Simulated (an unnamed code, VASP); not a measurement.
## Two plane-wave programs on CuCl

The input INCAR:

```
SYSTEM = CuCl
  PREC = Accurate
  ENCUT = 520
  EDIFF = 1E-7
  ISMEAR = -1
  SIGMA = 0.05
  LREAL = .False.
  LASPH = .True.
  NELM = 100
  ALGO = Normal
  ISIF = 2
  LWAVE = .False.
  LCHARG = .False.
  GGA = PS
  NBANDS = 26
```

Contents of KPOINTS:

```
Automatic mesh
0
Gamma
  8 8 4
  0 0 0
```

File POSCAR:

```
CuCl
1.0
    3.9614532689      0.0000000000      0.0000000000
   -1.9807266345      3.4307191668      0.0000000000
    0.0000000000      0.0000000000      6.5044833725
Cu Cl
2 2
Direct
    0.6666666667      0.3333333333      0.5000000000
    0.3333333333      0.6666666667      0.0000000000
    0.6666666667      0.3333333333      0.8850000000
    0.3333333333      0.6666666667      0.3850000000
```

Contents of input.yaml:

```yaml
crystal:
  lattice:
    - [3.9614532689, 0.0, 0.0]
    - [-1.9807266345, 3.4307191668, 0.0]
    - [0.0, 0.0, 6.5044833725]
  atoms:
    - { symbol: Cu, position: [0.6666666667, 0.3333333333, 0.5] }
    - { symbol: Cu, position: [0.3333333333, 0.6666666667, 0.0] }
    - { symbol: Cl, position: [0.6666666667, 0.3333333333, 0.885] }
    - { symbol: Cl, position: [0.3333333333, 0.6666666667, 0.385] }
hamiltonian:
  xc: pbesol
  pseudopotentials: { kind: paw }
kpoints:
  mp_grid: { grid: [8, 8, 4] }
scf:
  occupations: { method: fermi_dirac, width: 0.05 }
output:
  forces: true
  stress: true
  eigenvalues: true
```

Change from the starting cell: volume scaled by 1.04.

Alike in both runs: task single point; functional PBEsol; k mesh 8 × 8 × 4; occupations fermi-dirac, width 0.05 eV; no spin polarisation.

|  | VASP | unnamed code |
| --- | --- | --- |
| version | VASP 6.6.1 | unnamed code |
| potentials or method | VASP PAW PBE potentials, release 64 (Cu, Cl) | unnamed-code PAW |
| plane-wave cutoff (eV) | 520 | 420 |
| valence electrons in the cell | 36 | 52 |

|  | VASP | unnamed code | unnamed code less VASP |
| --- | --- | --- | --- |
| gap on the k mesh at the Fermi level (eV) | 0.28 | 0.29 | +0.003 |
| least direct gap on the mesh (eV) | 0.28 | 0.29 | +0.003 |
| pressure (GPa) | -6.8 | -6.9 | -0.11 |
| largest component of the traceless stress (GPa) | 0.06 | 0.09 | +0.026 |

The two sets of potentials don't hold the same shells in valence.

Caveats: the PAW data sets were made with another functional, which shifts forces and pressure a little (VASP); the PAW data sets come from PBE, with cores solved anew for the run's functional, which leaves a small shift of forces and pressure (unnamed code).

Cost of the runs:

|  | VASP | unnamed code |
| --- | --- | --- |
| wall time | not given | 5 s |
| run on | 1 core | 1 thread |
| processor | Intel Xeon Platinum 8488C (Sapphire Rapids) | Intel Xeon at 2.3 GHz |
| launch command | `mpirun -np 1 vasp_std > vasp.out` | `dft run input.yaml --threads 1 --pin off --max-ram 3584MiB --backend cpu --events-out ev --progress --plain --runs-dir out` |

Each run was timed once on a host shared with other jobs, which can slow it. A time includes anything else that the run computed. The unnamed code was a development build. These times show the scale of the cost.
